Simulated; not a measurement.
## SiO$_{2}$: energy along a strain

SiO$_{2}$, P3_121, a = 5.018 Å, c = 5.507 Å. The program: PBE, PAW, 420 eV, Γ-centred 6×6×4 mesh on 9 atoms, Gaussian smearing 0.05 eV; no spin polarisation. Cell vectors (Å): 4.346 -2.509 0.000; 4.346 2.509 0.000; 0.000 0.000 5.507. The cell is strained by x per cent times the pattern (0 1 0 0 0 0) in the order xx yy zz yz xz xy (engineering shears), with fractional coordinates held. y is the free energy over the start, V0 = 13.345 Å³/atom.

| x (%) | y (meV/atom) |
| --- | --- |
| -2.00 | ? |
| -1.50 | 3.05 |
| -1.00 | 1.37 |
| -0.50 | 0.35 |
| 0.00 | 0.00 |
| 0.50 | 0.28 |
| 1.00 | 1.22 |
| 1.50 | 2.77 |
| 1.75 | 3.78 |
| 2.00 | 4.93 |

Question: Fit y = c1 x + c2 x² + c3 x³ to the other rows, get the stiffness along the pattern, and predict the missing energy.

Answer: Least squares on the rows shown. y = −0.06023 x + 1.293 x² − 0.01489 x³. The clamped-ion stiffness p·C·p = 2 × 12.93 eV × 160.2 / 13.345 Å³ = 310 GPa, which is C22 in these axes; c1 is there for the stress left in the start, which by itself gives a slope of -0.04 meV/atom per %. At x = -2.00 the fit asked for gives 5.41 meV/atom. The run gave 5.45 meV/atom, so the fit is 0.04 meV/atom too low, a small miss on the scale of the series.

Cost: 10 runs of about 2.5 core-minutes in all, on Arm Neoverse V2 (shared hosts).